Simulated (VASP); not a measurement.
# EuS (Fm-3m) in VASP: further runs

Runs on EuS. Level: PBE. Tasks: single point, relaxation of cell and atoms.

Everything below comes from runs of VASP 6.6.1. Logs are shortened: lines on timing, memory, paths and dates and some standing lists are left out, and cuts for length are marked.

**Experimental background.**

From “Crystal-field mediated electronic transitions of EuS up to 35 GPa”, 2022, pmc:8786971, for a powder of EuS at 300 K: band gap 1.72 eV (optical).

The runs below are set against these values where they give the same quantity.

## 1. Starting point

The structure is cubic, space group Fm-3m (No. 225). Conventional cell: a = 5.957 Å, b = 5.957 Å, c = 5.957 Å, α = 90.00°, β = 90.00°, γ = 90.00°. Around Eu (site symmetry m-3m) lie 6 S at 2.98 Å. S (site symmetry m-3m) is surrounded by 6 Eu at 2.98 Å.

## 2. Single point, PBE, collinear spin, ferromagnetic start

Input file INCAR:

```
  PREC = Accurate
  ENCUT = 520
  EDIFF = 1E-6
  ISMEAR = 0
  SIGMA = 0.011
  LREAL = False
  LASPH = True
  NELM = 120
  ALGO = Normal
  ISIF = 2
  LWAVE = False
  LCHARG = False
  ISPIN = 2
  MAGMOM = 7 0
  LORBIT = 11
  LMAXMIX = 6
  GGA = PE
```

Input file KPOINTS:

```
regular mesh
0
Gamma
  8 8 8
```

Input file POSCAR:

```
EuS
1.0
    0.0000000000      2.9785000000      2.9785000000
    2.9785000000      0.0000000000      2.9785000000
    2.9785000000      2.9785000000      0.0000000000
Eu S
1 1
Direct
    0.0000000000      0.0000000000      0.0000000000
    0.5000000000      0.5000000000      0.5000000000
```

Potentials or basis: VASP PAW PBE potentials, release 64 (Eu, S).

Started as:

```console
$ cat potpaw_PBE.64/Eu/POTCAR potpaw_PBE.64/S/POTCAR > POTCAR
$ mpirun -np 1 vasp_std > vasp.out
```

OUTCAR:

```text
PREC = Accurate
   ENCUT = 520
   EDIFF = 1E-6
   ISMEAR = 0
   LREAL = False
   LASPH = True
   NELM = 120
   ISIF = 2
   ISPIN = 2
   LORBIT = 11
   GGA = PE

 ion  position               nearest neighbor table
   1  0.000  0.000  0.000-   2 2.98   2 2.98   2 2.98   2 2.98   2 2.98   2 2.98
   2  0.500  0.500  0.500-   1 2.98   1 2.98   1 2.98   1 2.98   1 2.98   1 2.98

  LATTYP: Found a face centered cubic cell.
 ALAT       =     5.9570000000

  Lattice vectors:

 A1 = (   0.0000000000,   2.9785000000,   2.9785000000)
 A2 = (   2.9785000000,   0.0000000000,   2.9785000000)
 A3 = (   2.9785000000,   2.9785000000,   0.0000000000)

Analysis of symmetry for initial positions (statically):
=====================================================================
 Subroutine PRICEL returns:
 Original cell was already a primitive cell.

 Routine SETGRP: Setting up the symmetry group for a
 face centered cubic supercell.

 Subroutine GETGRP returns: Found 48 space group operations
 (whereof 48 operations were pure point group operations)
 out of a pool of 48 trial point group operations.

The static configuration has the point symmetry O_h .

Analysis of symmetry for dynamics (positions and initial velocities):
=====================================================================
 Subroutine PRICEL returns:
 Original cell was already a primitive cell.

 Routine SETGRP: Setting up the symmetry group for a
 face centered cubic supercell.

 Subroutine GETGRP returns: Found 48 space group operations
 (whereof 48 operations were pure point group operations)
 out of a pool of 48 trial point group operations.

The dynamic configuration has the point symmetry O_h .

Analysis of structural, dynamic, and magnetic symmetry:
=====================================================================
 Subroutine PRICEL returns:
 Original cell was already a primitive cell.

 Routine SETGRP: Setting up the symmetry group for a
 face centered cubic supercell.

 Subroutine GETGRP returns: Found 48 space group operations
 (whereof 48 operations were pure point group operations)
 out of a pool of 48 trial point group operations.

The overall configuration has the point symmetry O_h .

 Subroutine INISYM returns: Found 48 space group operations
 (whereof 48 operations are pure point group operations),
 and found     1 'primitive' translations

----------------------------------------------------------------------------------------

                                     Primitive cell

  volume of cell :      52.8473

  direct lattice vectors                    reciprocal lattice vectors
     0.000000000  2.978500000  2.978500000    -0.167869733  0.167869733  0.167869733
     2.978500000  0.000000000  2.978500000     0.167869733 -0.167869733  0.167869733
     2.978500000  2.978500000  0.000000000     0.167869733  0.167869733 -0.167869733

  length of vectors
     4.212235096  4.212235096  4.212235096     0.290758907  0.290758907  0.290758907

  position of ions in fractional coordinates (direct lattice)
     0.000000000  0.000000000  0.000000000
     0.500000000  0.500000000  0.500000000

  ion indices of the primitive-cell ions
   primitive index   ion index
                 1           1
                 2           2

----------------------------------------------------------------------------------------

 KPOINTS: regular mesh

Automatic generation of k-mesh.
 Grid dimensions read from file:
 generate k-points for:    8    8    8

 Generating k-lattice:

  Cartesian coordinates                     Fractional coordinates (reciprocal lattice)
    -0.020983717  0.020983717  0.020983717     0.125000000  0.000000000  0.000000000
     0.020983717 -0.020983717  0.020983717     0.000000000  0.125000000  0.000000000
     0.020983717  0.020983717 -0.020983717     0.000000000  0.000000000  0.125000000

  Length of vectors
     0.036344863  0.036344863  0.036344863

  Shift w.r.t. Gamma in fractional coordinates (k-lattice)
     0.000000000  0.000000000  0.000000000

 Subroutine IBZKPT returns following result:
 ===========================================

 Found     29 irreducible k-points:

 Following reciprocal coordinates:
            Coordinates               Weight
  0.000000  0.000000  0.000000      1.000000
  0.125000  0.000000  0.000000      8.000000
  0.250000  0.000000  0.000000      8.000000
  0.375000  0.000000  0.000000      8.000000
  0.500000  0.000000  0.000000      4.000000
  0.125000  0.125000  0.000000      6.000000
[... 16 lines left out ...]
  0.500000  0.250000  0.125000     48.000000
 -0.375000  0.250000  0.125000     24.000000
 [... further k-points ...]
   k-points           NKPTS =     29   k-points in BZ     NKDIM =     29   number of bands    NBANDS=     19
   number of dos      NEDOS =    301   number of ions     NIONS =      2
   total plane-waves  NPLWV =  32768
   dimension x,y,z NGX =    32 NGY =   32 NGZ =   32
   dimension x,y,z NGXF=    64 NGYF=   64 NGZF=   64
   ions per type =               1   1
   NGX,Y,Z   is equivalent  to a cutoff of  12.63, 12.63, 12.63 a.u.
   NGXF,Y,Z  is equivalent  to a cutoff of  25.26, 25.26, 25.26 a.u.
 SYSTEM =  unknown system
   PREC   = accura    normal or accurate (medium, high low for compatibility)
   ISTART =      0    job   : 0-new  1-cont  2-samecut
   ICHARG =      2    charge: 1-file 2-atom 10-const
   ISPIN  =      2    spin polarized calculation?
   LNONCOLLINEAR =      F non collinear calculations
   LSORBIT =      F    spin-orbit coupling
   LASPH  =      T    aspherical Exc in radial PAW
   ENCUT  =  520.0 eV  38.22 Ry    6.18 a.u.   7.83  7.83  7.83*2*pi/ulx,y,z
   NELM   =    120;   NELMIN=  2; NELMDL= -5     # of ELM steps
   EDIFF  = 0.1E-05   stopping-criterion for ELM
   LREAL  =      F    real-space projection
[... 7 lines left out ...]
   TEBEG  =    0.0;   TEEND  =   0.0 temperature during run
   PSTRESS=    0.0 pullay stress
   NELECT =      23.0000    total number of electrons
   NUPDOWN=      -1.0000    fix difference up-down
   EMIN   =  10.00;   EMAX   =-10.00  energy-range for DOS
   EFERMI =   0.00;   METHOD = LEGACY
   ISMEAR =     0;   SIGMA  =   0.01  broadening in eV -4-tet -1-fermi 0-gaus
   EFERMI_NEDOS =   21; number of points for ismear=-14 and -15
   IALGO  =     38    algorithm
   IMIX   =      4    mixing-type and parameters
     AMIX     =   0.40;   BMIX     =  1.00
     AMIX_MAG =   1.60;   BMIX_MAG =  1.00
  volume/ion in A,a.u.               =      26.42       178.32
  Fermi-wavevector in a.u.,A,eV,Ry     =   1.240633  2.344456 20.941667  1.539169
  Thomas-Fermi vector in A             =   2.375065
   LORBIT       =     11    0 simple, 1 ext, 2 COOP (PROOUT), +10 PAW based schemes
   GGA     = PE    functional components
   LHFCALC =     F    Hartree Fock is set to
   AEXX    =    0.0000 exact exchange contribution
   IVDW    =     0    specifies the selected vdW correction
   LEPSILON=     F    determine dielectric tensor
   LRPA    =     F    only Hartree local field effects (RPA)
 spin polarized calculation
 Gauss-broadening in eV      SIGMA  =   0.01
  energy-cutoff  :      520.00
  volume of cell :       52.85
 maximum number of plane-waves:      1436
   NGX = 15   NGY = 15   NGZ = 15

 number of electron      23.0000004 magnetization       6.9885416

 Free energy of the ion-electron system (eV)
  ---------------------------------------------------
  ext. energy  EPLUGINS =         0.00000000
  ---------------------------------------------------
  free energy    TOTEN  =       -19.89733564 eV

  energy without entropy =      -19.89727768  energy(sigma->0) =      -19.89730666

 E-fermi :   4.2713     XC(G=0):  -9.6350

 val. band max:        4.2394045391   @ k =   0.1250   0.0000   0.0000
 cond. band min:       4.2765202236   @ k =   0.1250   0.1250   0.0000
 fundamental gap:      0.0371156845
 Fermi energy:         4.2712748490

 spin component 1

 k-point     1 :       0.0000    0.0000    0.0000
  band No.  band energies     occupation
      1     -37.2052      1.00000
      2     -15.9203      1.00000
      3     -15.9203      1.00000
      4     -15.9203      1.00000
      5      -9.1824      1.00000
      6       1.5229      1.00000
[... 11 lines left out ...]
     18       5.3636      0.00000
     19       5.3636      0.00000
[... 485 lines left out ...]
 k-point    24 :      -0.3750    0.2500    0.1250
  band No.  band energies     occupation
      1     -37.1901      1.00000
      2     -16.1881      1.00000
      3     -16.0154      1.00000
      4     -15.9707      1.00000
      5      -8.4787      1.00000
      6      -0.5667      1.00000
[... 11 lines left out ...]
     18       8.3117      0.00000
     19       8.7132      0.00000

 [... further k-points ...]

 spin component 2

 k-point     1 :       0.0000    0.0000    0.0000
  band No.  band energies     occupation
      1     -34.1191      1.00000
      2     -13.6603      1.00000
      3     -13.6603      1.00000
      4     -13.6603      1.00000
      5      -9.1778      1.00000
      6       1.6701      1.00000
[... 11 lines left out ...]
     18       8.9050      0.00000
     19       9.0542      0.00000
[... 485 lines left out ...]
 k-point    24 :      -0.3750    0.2500    0.1250
  band No.  band energies     occupation
      1     -34.0982      1.00000
      2     -14.0648      1.00000
      3     -13.7861      1.00000
      4     -13.7260      1.00000
      5      -8.4150      1.00000
      6      -0.3237      1.00000
[... 11 lines left out ...]
     18       9.5474      0.00000
     19       9.8107      0.00000

 [... further k-points ...]

------------------------ aborting loop because EDIFF is reached ----------------------------------------

  FORCE on cell =-STRESS in cart. coord.  units (eV):
  Direction    XX          YY          ZZ          XY          YZ          ZX
  --------------------------------------------------------------------------------------
  -------------------------------------------------------------------------------------
  Total       -0.9139523     -0.9139523     -0.9139523      0.0000000      0.0000000     -0.0000000
  in kB      -27.7083906    -27.7083906    -27.7083906      0.0000000      0.0000000     -0.0000000
  external PRESSURE =     -27.7083906 kB  Pullay stress =       0.0000000 kB

 VOLUME and BASIS-vectors are now :
 -----------------------------------------------------------------------------
  energy-cutoff  :      520.00
  volume of cell :       52.85
      direct lattice vectors                 reciprocal lattice vectors
     0.000000000  2.978500000  2.978500000    -0.167869733  0.167869733  0.167869733
     2.978500000  0.000000000  2.978500000     0.167869733 -0.167869733  0.167869733
     2.978500000  2.978500000  0.000000000     0.167869733  0.167869733 -0.167869733

 POSITION                                       TOTAL-FORCE (eV/Angst)
 -----------------------------------------------------------------------------------
      0.00000      0.00000      0.00000        -0.000000     -0.000000     -0.000000
      2.97850      2.97850      2.97850         0.000000      0.000000      0.000000
 -----------------------------------------------------------------------------------
    total drift:                                0.000000     -0.000000     -0.000000

  FREE ENERGIE OF THE ION-ELECTRON SYSTEM (eV)
  ---------------------------------------------------
  free  energy   TOTEN  =       -19.8973356382 eV

  energy  without entropy=      -19.8972776818  energy(sigma->0) =      -19.89730666

 total charge

# of ion       s       p       d       f       tot
--------------------------------------------------
    1        2.027   5.757   0.304   6.658  14.747
    2        1.316   2.430   0.000   0.000   3.746
--------------------------------------------------
tot          3.343   8.188   0.304   6.658  18.493

 magnetization (x)

# of ion       s       p       d       f       tot
--------------------------------------------------
    1       -0.015  -0.114   0.093   6.628   6.592
    2       -0.007  -0.066   0.000   0.000  -0.073
--------------------------------------------------
tot         -0.022  -0.180   0.093   6.628   6.519
```

Wall time 52 s (1 thread of AMD EPYC 9R14 (Zen 4), shared host); peak memory 0.21 GiB.

What came out:

- Free energy: -19.8973 eV
- Pressure: -2.8 GPa
- Band gap on the k mesh: none (metal or under the smearing width)
- Net moment: 6.99 μB per cell
- Site moments: Eu +6.59; S -0.07 μB
- Valence electrons inside the program's atomic spheres: Eu 14.75; S 3.75

Caveat: spin-orbit coupling is left out, which moves the levels of the heavy elements; a cell with one magnetic atom can't hold antiferromagnetic order, which such compounds often take; without U or exact exchange the f levels are misplaced, which can close gaps and shift moments and volumes.

(Continued in part 2 of 2.)
